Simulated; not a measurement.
Input and command of a calculation (plane waves; scalar-relativistic PAW potentials unless the input names others):

```yaml
crystal:
  lattice:
    - [3.9926948414, 0.0, 0.0]
    - [0.0, 3.9926948414, 0.0]
    - [0.0, 0.0, 4.223514905]
  atoms:
    - { symbol: K, position: [0.0, 0.0, 0.0085196338], spin: 2.0 }
    - { symbol: Nb, position: [0.5, 0.5, 0.4909406183] }
    - { symbol: O, position: [0.5, 0.5, 0.0568278941] }
    - { symbol: O, position: [0.5, 0.0, 0.5428559269] }
    - { symbol: O, position: [0.0, 0.5, 0.5428559269] }
basis:
  ecutwfc: 420
kpoints:
  mp_grid: { grid: [8, 8, 8] }
hamiltonian:
  xc: pbe
scf:
  occupations: { method: gaussian, width: 0.02 }
  max_iter: 80
output:
  forces: true
  eigenvalues: true
  stress: true
```

```bash
dft run input.yaml --threads 1 --pin off --max-ram 2560MiB --backend cpu --events-out ev --progress --plain --runs-dir out
```

**Question.** What will the program do with this input?

**Answer.** The program refuses it, because of a moment without spin polarisation (crystal.atoms[0].spin: not typed → 2.0). Without that key it is accepted.

Abridged log:
```
Error: inconsistent input (magnetization.spin_polarized): false but per-atom `spin:`, `per_species`, `initial_magnetization`, `magnetic_field`, or `spin_locking` is set
```